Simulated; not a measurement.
Crystal: ZnCdSe2.

```
Cd Se Zn
1.0
     4.15045    0.00000    0.00000
     0.00000    4.15045    0.00000
     0.00000    0.00000    5.96197
Cd Se Zn
1 2 1
Direct
  0.00000 0.00000 0.00000
  0.50000 0.00000 0.27392
  0.00000 0.50000 0.72608
  0.50000 0.50000 0.50000
```

The cell comes from a database or a generator and needn't be the stable form of this composition.

Program: an electronic-structure code. Alike in all runs: task band structure; potentials or basis built-in PAW; no spin polarisation; cell as given; k mesh 5 × 5 × 4; smearing fermi-dirac 0.05 eV.

Q: Order these runs on this cell by their band gap on the k mesh, lowest first.
A. level revPBE; cutoff (eV) 420
B. level BLYP; cutoff (eV) 420
C. level r2SCAN; cutoff (eV) 500
D. level LDA; cutoff (eV) 420

A: D (0.52 eV), B (0.72 eV), A (0.91 eV), C (1.30 eV).

Cost: 4 timed runs behind this (inputs of 4 atoms) needed 16 to 31 s of wall time each, on 2 threads of Intel Xeon Platinum 8259CL (Skylake/Cascade Lake). The hosts were shared, and the program was a development build.
